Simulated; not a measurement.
BaHg: what the smearing entropy tells about the Fermi level

Method: DFT PBE, scalar-relativistic, plane waves, PAW.

```yaml
crystal:
  lattice:
    - [4.17876, 0.00000, 0.00000]
    - [0.00000, 4.17876, 0.00000]
    - [0.00000, 0.00000, 4.17876]
  atoms:
    - { symbol: Ba, position: [0.00000, 0.00000, 0.00000] }
    - { symbol: Hg, position: [0.50000, 0.50000, 0.50000] }
```

* plane-wave cutoff: 420 eV
* Γ-centred k-mesh: 10×10×10
* spin treatment: unpolarised

The same metal under several smearings of width σ, on one mesh. F is the free energy, TS the smearing's entropy term for the cell of 2 atoms, and E = F + TS. Gaussian occupations are ½ erfc[(ε − μ)/σ], and N counts both spins. Spin–orbit coupling is left out, which shifts the bands of heavy elements.

```tsv
rule	σ (eV)	F − F(narrowest) (meV/atom)	TS (meV/cell)
Fermi–Dirac	0.2	-51.380	210.382
Fermi–Dirac	0.5	-324.624	1246.207
Gaussian	0.02	0.000	0.587
Gaussian	0.1	-2.434	8.752
Gaussian	0.2	-8.303	29.529
```

Question: For a density of states N (both spins) that is flat over the smeared range, TS = Nσ²/2 (Gaussian) and (π²/3)Nσ² (Fermi–Dirac). What N does each run give?

Answer:
```tsv
rule	σ (eV)	N (states/eV a cell)
Fermi–Dirac	0.2	1.60
Fermi–Dirac	0.5	1.52
Gaussian	0.02	2.94
Gaussian	0.1	1.75
Gaussian	0.2	1.48
```

Equal entropy needs σ_Gauss = π√(2/3) σ_FD = 2.57 σ_FD, so a Fermi–Dirac width acts like a Gaussian one 2.57 times as large. At moderate widths N lies between 1.48 and 1.75. The drift shows structure in the density of states within the smeared window (a rise with width points to a dip at the Fermi level, a fall to a peak or a steep flank), or a mesh too coarse for the narrower widths. At the narrowest widths only the few mesh levels within σ of μ count, so N can scatter there.

Question: To second order F = E0 − TS/2 and E = E0 + TS/2. How well does E0 = (E + F)/2 undo the smearing?

Answer:
```csv
rule,σ (eV),F − E0(narrowest) (meV/atom),(E + F)/2 − E0(narrowest) (meV/atom)
Fermi–Dirac,0.2,-51.53,1.07
Fermi–Dirac,0.5,-324.77,-13.22
Gaussian,0.02,-0.15,0.00
Gaussian,0.1,-2.58,-0.39
Gaussian,0.2,-8.45,-1.07
```

At Gaussian 0.2 eV the free energy is off by -8.45 meV/atom and the mean by -1.07. What remains is of order σ⁴ plus the mesh error of the narrowest run, which is no exact reference. Forces and stress are derivatives of F, not of E0, so they keep the σ² error.

Cost: 5 timed runs behind this (PBE single point; inputs of 2 atoms) needed 5.1 to 6.1 s of wall time each (median 5.3 s), on 2 threads (processor not recorded). The program was a development build.
